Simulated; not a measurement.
**NbB2: response to strain**

NbB2 is deformed so: equal xy, yz and zx engineering shear strains of -1 %. What stress and forces result, by LAPW, PAW and all-electron datasets made for the crystal?

Computed with an electronic-structure code (DFT PBEsol, scalar-relativistic, unless a step's input says otherwise).

## Step 1: The starting structure

The structure is hexagonal, space group P6/mmm (No. 191). Conventional cell: a = 3.110 Å, b = 3.110 Å, c = 3.270 Å, α = 90.00°, β = 90.00°, γ = 120.00°. Nb (site symmetry 6/mmm) has 12 B at 2.43 Å in its first shell of neighbours. B (site symmetry -6m2) is surrounded by 3 B at 1.80 Å and 6 Nb at 2.43 Å.

Coordinates:

```cif
data_structure
_symmetry_space_group_name_H-M 'P6/mmm'
_symmetry_Int_Tables_number 191
_cell_length_a 3.1100
_cell_length_b 3.1100
_cell_length_c 3.2700
_cell_angle_alpha 90.000
_cell_angle_beta 90.000
_cell_angle_gamma 120.000
_cell_volume 27.39
loop_
_atom_site_label
_atom_site_type_symbol
_atom_site_symmetry_multiplicity
_atom_site_Wyckoff_symbol
_atom_site_fract_x
_atom_site_fract_y
_atom_site_fract_z
_atom_site_occupancy
Nb1 Nb 1 a 0.00000 0.00000 0.00000 1
B1 B 2 d 0.33333 0.66667 0.50000 1
```

The file gives the conventional cell by its symmetry; the runs use the cell typed in the input.

Atoms are numbered in the order of the input: Nb1, B2, B3.

## Step 2: After the deformation

Space group P6/mmm before, P-1 after.

## Step 3: LAPW, all electrons

Contents of input.yaml:

```yaml
crystal:
  lattice:
    - [3.1100004305, -0.0155500022, -0.0155500022]
    - [-1.5684669122, 2.7011143797, -0.0056916958]
    - [-0.01635, -0.01635, 3.27]
  atoms:
    - { symbol: Nb, position: [0.0, 0.0, 0.0] }
    - { symbol: B, position: [0.3333333333, 0.6666666667, 0.5] }
    - { symbol: B, position: [0.6666666667, 0.3333333333, 0.5] }
kpoints:
  mp_grid: { grid: [15, 15, 13] }
  band_path:
    path:
      - [0.0, 0.0, 0.0]
      - [0.0, 0.0, 0.5]
      - [-0.5, 0.5, 0.0]
      - [0.0, 0.0, 0.0]
      - [0.0, -0.5, 0.0]
      - [-0.5, 0.0, 0.5]
      - [0.0, 0.0, 0.0]
      - [-0.5, 0.0, 0.0]
      - [0.0, -0.5, 0.5]
    npoints: 5
scf:
  occupations: { method: fermi_dirac, width: 0.08 }
hamiltonian:
  xc: pbesol
  pseudopotentials: { kind: all_electron, lapw: { basis_error: 0.001 } }
output:
  forces: true
  stress: true
  eigenvalues: true
```

Run with:

```bash
$ dft run input.yaml --threads 1 --pin off --max-ram 4096MiB --backend cpu --events-out ev --progress --plain --runs-dir out
```

Standard output, cut to the lines that bear on the results:

```text
LAPW: plane waves up to 8.826 Å⁻¹, error target 1.0e-3 eV per atom; small_component_spin mean_spin; B in spheres of 0.894 Å, 5 of its electrons in bands, Dirac shells []; Nb in spheres of 1.235 Å, 31 of its electrons in bands, Dirac shells []
[...]
Pseudopotentials: kind: all_electron
Pseudopotential: Nb, LAPW, valence charge 31, Koelling and Harmon's equation, gaussian nucleus
Pseudopotential: B, LAPW, valence charge 5, Koelling and Harmon's equation, gaussian nucleus
Functional definition: PBEsol
[...]
Crystal: 3 atoms, lattice volume = 27.388 Å³
Basis set: ecut = 296.76065480930606 eV, 327 PW (Γ), exchange–correlation at level 2
Bands: 25, of which v1, the nominal top of the filled ones, is band 21 counted from 1 (20 counted from 0)
Symmetry: 2 space group operations
Space group: P-1 (ITA 2), of the structure as read, at distance tolerance 3.0e-5 Å
k-points: 1463 of 2925
[...]
SCF iter   1: F=—  HF=-105240.359746 eV  |F-HF|=—  |Δ(HF+E_count)|=         —  Δρ=1.31e-1  dr2=8.72e0  ethr=2.13e-2  ⟨swp⟩=2.0  Hψ=241649  notcnv=0
[...]
the basis was enlarged: its passes take 36.1 KiB over the memory plan, 1 of 1 planned eigensolver slots
[...]
SCF iter   8: F=-105237.170476 eV  HF=-105237.170476 eV  |F-HF|=1.18e-8  |Δ(HF+E_count)|=   1.23e-7  Δρ=4.82e-6  dr2=9.31e-9  ethr=5.04e-10  ⟨swp⟩=3.0  Hψ=108237  notcnv=0
[...]
NSCF: frozen V_eff on 41 k-points
SCF converged after 8 iterations
Free energy (F): -105237.170476 eV
[...]
E sigma→0 (E₀):  -105237.159866 eV
Entropy (-TS):   -0.021219 eV (-7.073 meV/atom)
Fermi energy:    20.186245 eV
[...]
--- Forces (eV/Å), atoms counted from 1 ---
  atom   1  Nb     0.00000000     0.00000000     0.00000000
  atom   2  B     -0.01320236     0.00090858    -0.00182040
  atom   3  B      0.01320236    -0.00090858     0.00182040
[...]
--- Stress (GPa, compression-positive) ---
       -2.257411       2.511180       2.387360
        2.511180      -2.273263       2.386229
        2.387360       2.386229       1.270941
  P = ⅓ Tr σ = -1.0866 GPa (-10.866 kbar)
--- Band table (eV; the first three rows and the last of 1463) ---
  k-point 0: bands = ["-415.2378", "-323.3882", "-323.3702", "-323.3684", "-173.2450", "-173.2386", "-173.2374", "-173.2253", "-173.2252", "-152.9226", "-152.9101", "-35.4419", "-11.6453", "-11.2378", "-11.2197", "5.8582", "15.6314", "15.7410", "15.8532", "17.1693", "21.4121", "21.4451", [...]
[...]
```

It took 9.3 min on 1 thread of Intel Xeon at 2.50GHz (Skylake/Cascade Lake), shared host; peak memory 2.7 GiB.

This run gives: pressure -1.09 GPa; no gap; largest force 0.013 eV/Å.

## Step 4: PAW on the default files

Contents of input.yaml:

```yaml
crystal:
  lattice:
    - [3.1100004305, -0.0155500022, -0.0155500022]
    - [-1.5684669122, 2.7011143797, -0.0056916958]
    - [-0.01635, -0.01635, 3.27]
  atoms:
    - { symbol: Nb, position: [0.0, 0.0, 0.0] }
    - { symbol: B, position: [0.3333333333, 0.6666666667, 0.5] }
    - { symbol: B, position: [0.6666666667, 0.3333333333, 0.5] }
kpoints:
  mp_grid: { grid: [15, 15, 13] }
scf:
  occupations: { method: fermi_dirac, width: 0.08 }
hamiltonian:
  xc: pbesol
  pseudopotentials: { kind: paw }
output:
  forces: true
  stress: true
  eigenvalues: true
  efg: { contact_densities: true }
```

Run with:

```bash
$ dft run input.yaml --threads 1 --pin off --max-ram 4096MiB --backend cpu --events-out ev --progress --plain --runs-dir out
```

Standard output, cut to the lines that bear on the results:

```text
Nb: output.efg is read without spin–orbit coupling, which moves field gradients at and beside such atoms by some per cent and up to a factor of two; PAW files take it under magnetization.noncollinear and magnetization.spin_orbit
[...]
Pseudopotentials: kind: paw
Pseudopotential: Nb, paw, valence charge 13, recommended cutoff 420 eV (normal)
Pseudopotential: B, paw, valence charge 3, recommended cutoff 420 eV (normal)
Functional definition: PBEsol
[...]
Crystal: 3 atoms, lattice volume = 27.388 Å³
Basis set: ecut = 420 eV, 551 PW (Γ), exchange–correlation on 48×48×48 points (8 copies of the dense FFT grid, shifted against one another)
Bands: 14, of which v1, the nominal top of the filled ones, is band 10 counted from 1 (9 counted from 0)
Symmetry: 2 space group operations
Space group: P-1 (ITA 2), of the structure as read, at distance tolerance 3.0e-5 Å
k-points: 1463 of 2925
[...]
--- Stress (GPa, compression-positive) ---
       -2.201903       2.510414       2.386382
        2.510414      -2.217458       2.385224
        2.386382       2.385224       1.283594
  P = ⅓ Tr σ = -1.0453 GPa (-10.453 kbar)
--- PAW observables at the nuclei: V_zz in 10²¹ V/m², potentials from the cell's mean, atoms counted from 1 ---
  atom   1  Nb V_zz =    +4.622791   η = 0.3344   by run symmetry: allowed
            electrostatic potential = -6144.004980 V   contact ρ = 540023.759159 e/Å³
  atom   2  B  V_zz =    -0.087535   η = 0.1783   by run symmetry: allowed
            electrostatic potential = -334.701652 V   contact ρ = 481.209463 e/Å³
  atom   3  B  V_zz =    -0.087535   η = 0.1783   by run symmetry: allowed
            electrostatic potential = -334.701652 V   contact ρ = 481.209463 e/Å³
--- Band table (eV; the first three rows and the last of 1463) ---
  k-point 0: bands = ["-37.0208", "-13.2289", "-12.8199", "-12.8018", "4.2780", "14.0522", "14.1618", "14.2738", "15.5904", "19.8304", "19.8635", "21.8708", "21.9199", "22.6113"]
[...]
```

Run time: 53 s. Hardware: 1 thread of Intel Xeon at 2.50GHz (Skylake/Cascade Lake), shared host; peak memory 0.8 GiB.

This run gives: pressure -1.05 GPa; no gap; largest force 0.013 eV/Å; Vzz Nb1 4.62 (η = 0.33), B2 -0.09 (η = 0.18) (10²¹ V/m²).

## Step 5: All-electron PAW on datasets made for the crystal

input.yaml, as its differences from that of step 4:

```diff
@@ -15,3 +15,3 @@
   xc: pbesol
-  pseudopotentials: { kind: paw }
+  pseudopotentials: { kind: all_electron, datasets: crystal }
 output:
```

Run with:

```bash
$ dft run input.yaml --threads 1 --pin off --max-ram 4096MiB --backend cpu --events-out ev --progress --plain --runs-dir out
```

Standard output:

```text
hamiltonian.pseudopotentials.datasets: crystal makes datasets for this crystal and solves the spheres of its atoms anew in each pass: cutoff 320.0 eV, the density's 1280.0 eV; for an error of 0.50 meV an atom under PBE, 1.5 meV for the cell; an energy difference from a run of another recipe may be off by several times the error for the cell, under r2SCAN by more, where some 0.1 meV an atom stays at smaller errors; B in spheres of 0.889 Å, 3 of its electrons in bands; Nb in spheres of 1.376 Å, 13 of its electrons in bands
Nb: output.efg is read without spin–orbit coupling, which moves field gradients at and beside such atoms by some per cent and up to a factor of two; PAW files take it under magnetization.noncollinear and magnetization.spin_orbit
Engine: dft
Pseudopotentials: kind: all_electron
Pseudopotential: Nb, paw, valence charge 13, recommended cutoff 320 eV (normal), Koelling and Harmon's equation, gaussian nucleus
Pseudopotential: B, paw, valence charge 3, recommended cutoff 320 eV (normal), Koelling and Harmon's equation, gaussian nucleus
Functional definition: PBEsol
  exchange = pbesol_x
  correlation = pbesol_c
Crystal: 3 atoms, lattice volume = 27.388 Å³
Basis set: ecut = 320 eV, 363 PW (Γ), exchange–correlation on 40×40×40 points (8 copies of the dense FFT grid, shifted against one another)
Bands: 14, of which v1, the nominal top of the filled ones, is band 10 counted from 1 (9 counted from 0)
Symmetry: 2 space group operations
Space group: P-1 (ITA 2), of the structure as read, at distance tolerance 3.0e-5 Å
k-points: 1463 of 2925
Non-local potential: Nb, projectors of the file, l = 0: 2, l = 1: 2, l = 2: 2
Non-local potential: B, projectors of the file, l = 0: 1, l = 1: 1
PAW form: soft (Blöchl's): semilocal exchange-correlation on the pseudo side does not see the compensation charge
PAW one-centre angular grid: Nb, 590 points (default); XC on its mesh's 1889 points in the sphere
PAW one-centre angular grid: B, 110 points (default); XC on its mesh's 1937 points in the sphere
Initial density: superposition of atomic densities (neutral atoms: chi_scale 0, normalization atom)
Initial wavefunctions: pseudopotential atomic-orbital guess
Functional: x = pbesol(κ = 0.804, μ = 0.12345679012345678), c = pbesol(β = 0.046)
iter 1 solved again at ethr=5.92e-2 eV; its pass at ethr=1.00e-1 eV (dr2=1.12e1 eV) is discarded
SCF iter   1: F=—  HF=-105240.003782 eV  |F-HF|=—  |Δ(HF+E_count)|=         —  Δρ=1.50e-1  dr2=1.16e1  ethr=5.92e-2  ⟨swp⟩=2.0  Hψ=108920  notcnv=0
preconditioner: auto → none  [metal: Δε(μ)=0.001 eV  Ē_g=10.764 eV  σ=0.080 eV  W_gap=0.00  n_scr=8 (ndim 8)  ℏωp=23.5 eV  f_vac=0.000  D(μ)=1.06/eV (n_scr^D=8)  sad-step TF]
SCF iter   2: F=—  HF=-105237.758964 eV  |F-HF|=—  |Δ(HF+E_count)|=    2.24e0  Δρ=7.03e-2  dr2=2.51e0  ethr=5.92e-2  ⟨swp⟩=2.7  Hψ=42484  notcnv=0  defer=85
SCF iter   3: F=—  HF=-105237.245816 eV  |F-HF|=—  |Δ(HF+E_count)|=   5.13e-1  Δρ=3.37e-2  dr2=5.25e-1  ethr=1.32e-2  ⟨swp⟩=3.6  Hψ=56242  notcnv=0  defer=20
iter 4 solved again at ethr=8.12e-6 eV; its pass at ethr=2.76e-3 eV (dr2=1.54e-3 eV) is discarded
SCF iter   4: F=—  HF=-105237.167917 eV  |F-HF|=—  |Δ(HF+E_count)|=   7.79e-2  Δρ=3.25e-3  dr2=1.66e-3  ethr=8.12e-6  ⟨swp⟩=3.2  Hψ=105632  notcnv=0  defer=14
SCF iter   5: F=—  HF=-105237.170968 eV  |F-HF|=—  |Δ(HF+E_count)|=   3.05e-3  Δρ=1.63e-3  dr2=5.80e-4  ethr=8.12e-6  ⟨swp⟩=3.2  Hψ=46124  notcnv=0  defer=2
SCF iter   6: F=—  HF=-105237.171456 eV  |F-HF|=—  |Δ(HF+E_count)|=   4.89e-4  Δρ=4.78e-4  dr2=8.19e-5  ethr=3.05e-6  ⟨swp⟩=3.0  Hψ=49036  notcnv=0  defer=2
SCF iter   7: F=—  HF=-105237.171386 eV  |F-HF|=—  |Δ(HF+E_count)|=   7.06e-5  Δρ=4.00e-5  dr2=4.11e-7  ethr=4.31e-7  ⟨swp⟩=3.0  Hψ=40623  notcnv=0
SCF iter   8: F=—  HF=-105237.171386 eV  |F-HF|=—  |Δ(HF+E_count)|=   1.96e-7  Δρ=1.85e-5  dr2=1.39e-7  ethr=2.16e-9  ⟨swp⟩=3.3  Hψ=49931  notcnv=0
SCF iter   9: F=-105237.171386 eV  HF=-105237.171386 eV  |F-HF|=2.76e-10  |Δ(HF+E_count)|=   8.44e-9  Δρ=1.69e-6  dr2=4.63e-10  ethr=7.33e-10  ⟨swp⟩=2.8  Hψ=36986  notcnv=0  defer=2
SCF 1 converged in 9 iterations: F = -105237.171391 eV  dr2 = 4.63e-10
  Residual-converged pass: ⟨swp⟩=3.6  Hψ=45605  notcnv=0  max |occ|·‖R‖ = 6.5e-6 eV (tolerance 6.5e-6 eV)  dr2=3.74e-10  dr2_onsite=4.15e-10  max |Δocc| = 6.6e-9
SCF converged after 9 iterations
Free energy (F): -105237.171391 eV
Harris-Foulkes:  -105237.171391 eV  (|F-HF|=2.76e-10)
Internal energy: -105237.150171 eV  (E = F + TS)
E sigma→0 (E₀):  -105237.160781 eV
Entropy (-TS):   -0.021220 eV (-7.073 meV/atom)
Past the cutoff: the bands carry plane waves up to 1.75 times it, of which those up to 1.5 times it add -0.000394 eV an atom, each by itself; the spheres take 0.000221 eV an atom off the energy for waves past 1.75 times it
By the cutoff:   a pressure is off by up to 0.009 GPa (1.2 times the spheres' own share and the shells' term, over an atom's volume, and 0.004 GPa: a bound that held against runs at twice the plane waves)
Past the cutoffs: a stress includes 0.0019 GPa for waves and charges beyond them, in addition to the slope of what the spheres take
In the spheres:  the bands' charges fall short by 9.6e-7 e at most (sound up to 1e-3)
Fermi energy:    20.186127 eV
--- Per-component energies (eV) ---
  The terms above E_closure are by the made datasets' own strengths, without shells solved beside the bands.
--- Forces (eV/Å), atoms counted from 1 ---
  atom   1  Nb     0.00000000     0.00000000     0.00000000
  atom   2  B     -0.01322678     0.00090947    -0.00181912
  atom   3  B      0.01322678    -0.00090947     0.00181912
  max |Σ_I F_I| component: 0.00e0 eV/Å
--- Stress (GPa, compression-positive) ---
       -2.254286       2.511370       2.387664
        2.511370      -2.270172       2.386549
        2.387664       2.386549       1.275896
  P = ⅓ Tr σ = -1.0829 GPa (-10.829 kbar)
--- PAW observables at the nuclei: V_zz in 10²¹ V/m², potentials from the cell's mean, atoms counted from 1 ---
  atom   1  Nb V_zz =    +4.612615   η = 0.3447   by run symmetry: allowed
            electrostatic potential = -6142.156513 V   contact ρ = 540078.605520 e/Å³
  atom   2  B  V_zz =    -0.092088   η = 0.5244   by run symmetry: allowed
            electrostatic potential = -333.965661 V   contact ρ = 481.232798 e/Å³
  atom   3  B  V_zz =    -0.092088   η = 0.5244   by run symmetry: allowed
            electrostatic potential = -333.965661 V   contact ρ = 481.232798 e/Å³
--- Band table (eV; the first three rows and the last of 1463) ---
  k-point 0: bands = ["-35.4420", "-11.6452", "-11.2380", "-11.2200", "5.8582", "15.6313", "15.7409", "15.8531", "17.1693", "21.4120", "21.4450", "23.4525", "23.5014", "24.1916"]
  k-point 1: bands = ["-35.4404", "-11.6698", "-11.2360", "-11.2180", "5.9582", "15.4541", "15.7043", "15.8158", "17.5109", "20.9867", "21.0307", "23.2226", "23.2767", "24.2861"]
  k-point 2: bands = ["-35.4361", "-11.7372", "-11.2305", "-11.2125", "6.2479", "14.6912", "15.9092", "16.0196", "18.1647", "20.1988", "20.2532", "22.6107", "22.6767", "24.2916"]
  k-point 1462: bands = ["-35.3536", "-11.9298", "-11.5407", "-11.4254", "9.1323", "10.9598", "14.8537", "15.2974", "16.4194", "20.0989", "22.0523", "22.4388", "23.4960", "26.6331"]
  guard bands above this table: 0 of the run's 14 bands, where the rule asks 2: the bands that hold charge and the lowest empty level above them stay in the table. A level can be missing at the table's top as with no guard band: raise scf.n_extra_bands
```

Run time: 5.4 min. Hardware: 1 thread of Intel Xeon at 2.50GHz (Skylake/Cascade Lake), shared host; peak memory 2 GiB.

Read from it: pressure -1.08 GPa; no gap; largest force 0.013 eV/Å; Vzz Nb1 4.61 (η = 0.34), B2 -0.09 (η = 0.52) (10²¹ V/m²).

## Step 6: Stress and forces compared

Stress (GPa, compression positive):

| method | xx | yy | zz | yz | xz | xy |
| --- | --- | --- | --- | --- | --- | --- |
| LAPW | -2.26 | -2.27 | 1.27 | 2.39 | 2.39 | 2.51 |
| PAW | -2.20 | -2.22 | 1.28 | 2.39 | 2.39 | 2.51 |
| crystal datasets | -2.25 | -2.27 | 1.28 | 2.39 | 2.39 | 2.51 |

Forces (eV/Å):

| atom | LAPW x | LAPW y | LAPW z | PAW x | PAW y | PAW z | crystal datasets x | crystal datasets y | crystal datasets z |
| --- | --- | --- | --- | --- | --- | --- | --- | --- | --- |
| Nb1 | 0.000 | 0.000 | 0.000 | 0.000 | 0.000 | 0.000 | 0.000 | 0.000 | 0.000 |
| B2 | -0.013 | 0.001 | -0.002 | -0.013 | 0.001 | -0.002 | -0.013 | 0.001 | -0.002 |
| B3 | 0.013 | -0.001 | 0.002 | 0.013 | -0.001 | 0.002 | 0.013 | -0.001 | 0.002 |

```
          method  pressure (GPa)  largest force (eV/Å)  Vzz Nb1 (10²¹ V/m²)  Vzz B2 (10²¹ V/m²)  SCF cycles, by the record's count
            LAPW           -1.09                 0.013                    –                   –                                  8
             PAW           -1.05                 0.013                 4.62               -0.09                                  6
crystal datasets           -1.08                 0.013                 4.61               -0.09                                  9
```

## Step 7: Results

```
                                 quantity                                              value
                                 pressure  LAPW -1.09, PAW -1.05, crystal datasets -1.08 GPa
largest shear or deviatoric stress (LAPW)                                           2.51 GPa
```

**Reading.** The largest part of the stress beyond the pressure is 2.51 GPa in size, in the xy component; the atoms are carried along and not relaxed. No run of the undeformed cell stands beside it, so pressure and stress hold what the given cell had before the change, as far as its symmetry allows. PAW: stress within 0.06 GPa of LAPW. Crystal datasets: stress within 0.01 GPa of LAPW.
